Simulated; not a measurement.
Charge transition levels of the Mg on the Ga site in GaP, term by term

All numbers below come from DFT PBE, scalar-relativistic, plane waves, PAW. (420 eV cutoff, 2×2×2 k-mesh, Gaussian smearing of 0.01 eV, collinear spin in charge 0 alone)

Host crystal, relaxed:

```xyz
2
Lattice="0.0000 2.7526 2.7526 2.7526 0.0000 2.7526 2.7526 2.7526 0.0000" Properties=species:S:1:pos:R:3 pbc="T T T"
Ga    0.0000    0.0000    0.0000
P     4.1288    4.1288    4.1288
```

The Mg on the Ga site was set at (0.000, 0.000, 0.000) of the host cell, in a supercell of 16 sites (334 Å³), relaxed at fixed cell in each charge q, from a start with the atoms near it displaced at random. The host's Kohn–Sham gap is 1.58 eV and its static dielectric constant 12.9 (mean). For each charge: the supercell's free energy over the neutral one with q electrons exchanged at the valence band top, F(q) − F(0) + qE_v; the image-charge term; and the term that aligns the potential far from the defect with the host's.

```
 q F(q) − F(0) + qE_v (eV) image charge (eV) alignment (eV)
 0                    0.000              0.000           0.000
-1                   -0.111              0.233           0.193
```

**Question.** Add the terms and find the levels between neighbouring charges, ε(q/q′) = [A(q′) − A(q)]/(q − q′), with and without the two corrections.

**Answer.** A(q): 0.000 eV for 0, 0.314 eV for -1.
| level | corrected (eV over E_v) | uncorrected (eV) |
| --- | --- | --- |
| (0/-1) | 0.31 | -0.11 |

As a check, a point charge in a simple cubic cell of this volume has q²αe²/(2εL) = 0.229 q² eV (e² = 14.40 eV Å, α = 2.837, L = 6.94 Å); the shape of the real cell can change it somewhat. The term grows as q², so it pushes donor levels down and acceptor levels up. The program doubts the alignment for q = -1, so levels beside it are uncertain by about that term.

**Question.** Which of these charges is lowest with the Fermi level at the valence band top, at mid-gap and at the conduction band bottom?

**Answer.** The line A(q) + qE_F that lies lowest gives the charge: 0 at E_F = 0.00 eV, -1 at E_F = 0.79 eV, -1 at E_F = 1.58 eV. In charge 0 the cell has partly filled levels, from a carrier spread over the host's bands, a defect level that the small cell broadens into a band, or a degenerate defect level, so the levels beside it are doubtful. Charges beyond those computed could lie lower near the band edges.

**Question.** The neutral defect forms at 0.68 eV with atoms taken from and returned to the elements. What are the formation energies at those three Fermi levels, and what share of sites would hold the defect at 1200 K with E_F at mid-gap, if the host still stood at that temperature?

**Answer.** E_f = E_f(0) + A(q) + qE_F = 0.68, 0.20, -0.59 eV. With E_f this low the dilute formula fails: the defect would form in large numbers and pin the Fermi level, or these chemical potentials lie outside the host's range of stability. Both elements stand at their elemental potentials, a limit that the host or competing compounds often put out of reach. The small cell and the narrow Kohn–Sham gap leave errors of tenths of an eV or more.

Cost: 3 runs of about 16 core-minutes in all, on Intel Xeon Processor @ 2.70GHz (shared hosts).